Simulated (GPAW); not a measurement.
The system is Cu3Ge.

```
CELL_PARAMETERS angstrom
2.72837 0.00000 0.00000
-1.36419 2.36284 0.00000
0.00000 0.00000 8.26948
ATOMIC_POSITIONS crystal
Ge 0.00000 0.00000 0.00000
Cu 0.66667 0.33333 0.25769
Cu 0.66667 0.33333 0.74231
Cu 0.00000 0.00000 0.50000
```

The cell comes from a database or a generator and needn't be the stable form of this composition.

```yaml
Program: GPAW 26.7.0
Task: relaxation of cell and atoms
Functional: PBEsol
Dispersion: D3(BJ)
Potentials_or_basis: PAW data sets generated in the run's folder for this functional
Cutoff: 600 eV
Basis: pw
k_mesh: 7 × 7 × 2
Occupations: fermi-dirac, width 0.05 eV
Spin: no spin polarisation
```

At the start: pressure -9.8 GPa; volume 13.33 Å³/atom.

Task: How do energy, volume and symmetry change on relaxing?

Result: Over 11 steps the energy falls by 34.2 meV/atom and the volume is 12.34 Å³/atom (-7.4 %); space group P-6m2 (No. 187, to 0.05 Å).

Step by step:
```csv
step,energy change (eV),largest force (eV/Å),pressure (GPa),volume (Å³)
1,0.0000,0.0509,-9.78,53.31
2,-0.0272,0.0563,-8.89,52.85
3,-0.1308,0.0883,1.58,48.77
4,-0.1339,0.0756,-0.04,49.28
5,-0.1341,0.0672,0.04,49.25
6,-0.1351,0.0047,0.25,49.18
7,-0.1354,0.0185,0.12,49.23
8,-0.1357,0.0248,-0.02,49.28
9,-0.1360,0.0263,-0.12,49.31
10,-0.1364,0.0208,-0.20,49.35
11,-0.1368,0.0092,-0.14,49.34
```

Final structure:
```cif
data_structure
_symmetry_space_group_name_H-M 'P 1'
_symmetry_Int_Tables_number 1
_cell_length_a 2.6744
_cell_length_b 2.6744
_cell_length_c 7.9657
_cell_angle_alpha 90.000
_cell_angle_beta 90.000
_cell_angle_gamma 120.000
_cell_volume 49.34
loop_
_atom_site_label
_atom_site_type_symbol
_atom_site_fract_x
_atom_site_fract_y
_atom_site_fract_z
_atom_site_occupancy
Ge1 Ge 0.00000 0.00000 0.00000 1
Cu1 Cu 0.66667 0.33333 0.25525 1
Cu2 Cu 0.66667 0.33333 0.74475 1
Cu3 Cu 0.00000 0.00000 0.50000 1
```

Caveat: the k mesh is coarse (spacing up to 0.38 Å⁻¹), so the values aren't converged; with these Cu and Au data sets, volumes or pressures lay over 1.5 % or 2 GPa off other programs in two to four cells of ten; the real-space grid changes only in steps as the cell moves; pairwise dispersion overbinds metals, which lowers pressure and volume.

Time and hardware: the PBEsol+D3(BJ) cell relaxation behind this (4 atoms in its input) took 3.4 min of wall time on one thread of Arm Neoverse V1. The host was shared with other jobs.
